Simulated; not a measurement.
The system is BN.

```
N B
1.0
     1.25112    0.72234    3.37293
    -1.25112    0.72234    3.37293
     0.00000   -1.44467    3.37293
N B
1 1
Direct
  0.66724 0.66724 0.66724
  0.00033 0.00033 0.00033
```

The cell is a database's computed one.

Base run:

| Item | Value |
| --- | --- |
| Program | unnamed code |
| Functional | LDA |
| Potentials or basis | all-electron LAPW, scalar-relativistic |
| Cutoff | 527 eV (chosen from the basis error) |
| Basis error allowed | 0.001 eV/atom |
| k mesh | 12 × 12 × 12 |
| Occupations | fermi-dirac, width 0.05 eV |
| Spin | no spin polarisation |

Its results: band gap on the k mesh 4.10 eV, indirect (least direct gap 4.56 eV); pressure -4.1 GPa.

**Question.** The run is repeated on the same cell with these changes: functional from LDA to r2SCAN. What comes out?

**Answer.** Band gap on the k mesh 4.80 eV, indirect (least direct gap 5.33 eV); pressure -0.3 GPa.

r2SCAN gives the wider gap, since meta-GGAs in the generalised Kohn-Sham scheme recover part of the derivative discontinuity.

A k mesh can miss the band edges.

Wall times with 2 atoms in the input: LDA band structure, 38 s; r2SCAN band structure, 41 s. They ran on one thread of Arm Neoverse V1. Each time covers all that its run computed. The hosts were shared, and the program was a development build.
